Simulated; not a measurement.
Runs of the program on ZrTiN2. The structure is tetragonal, space group P4/mmm (No. 123). The conventional cell has a = 3.159 Å, b = 3.159 Å, c = 4.460 Å, α = 90.00°, β = 90.00°, γ = 90.00°. Zr (site symmetry 4/mmm) has 6 N at 2.23 Å as nearest neighbours. Around Ti (site symmetry 4/mmm) lie 6 N at 2.23 Å. N (site symmetry 4/mmm) has 2 Ti at 2.23 Å and 4 Zr at 2.23 Å as nearest neighbours. N (site symmetry 4/mmm) is surrounded by 2 Zr at 2.23 Å and 4 Ti at 2.23 Å. The cell comes from a database or a generator and needn't be the stable form of this composition.

```tsv
task	level	potentials or basis	k mesh	cutoff (eV)	smearing	mesh quality	pressure (GPa)
band structure	PBEsol	all-electron LAPW, scalar-relativistic	8 × 8 × 6	286	fermi-dirac 0.05 eV	not flagged	-10.0
single point	PBEsol	all-electron LAPW, scalar-relativistic	5 × 5 × 4	286	fermi-dirac 0.03 eV	coarse	(a)
band structure	r2SCAN	all-electron LAPW, scalar-relativistic	8 × 8 × 6	286	fermi-dirac 0.05 eV	not flagged	-4.7
band structure	PBEsol	all-electron LAPW, inner shells corrected to Dirac's equation	8 × 8 × 6	286	fermi-dirac 0.05 eV	not flagged	-9.9
```

Alike in all rows: no spin polarisation; cell as given; basis error allowed 0.002 eV/atom.

Fill in the values left out.

(a) -10.3.

Caveats: some runs use coarse meshes; the k mesh is thin for a metal, which can move the energy by tens of meV per atom (some runs).

Not every run made on this cell is shown here.

Wall times with 4 atoms in the input: PBEsol single point, 5.9 s on 2 threads of Arm Neoverse V2; PBEsol band structure (2 runs), 22 s each on 2 threads of Arm Neoverse V1; r2SCAN band structure, 24 s on 2 threads of Arm Neoverse V2. This isn't a like-for-like benchmark. The hosts were shared, so the times are rough. The program was a development build.
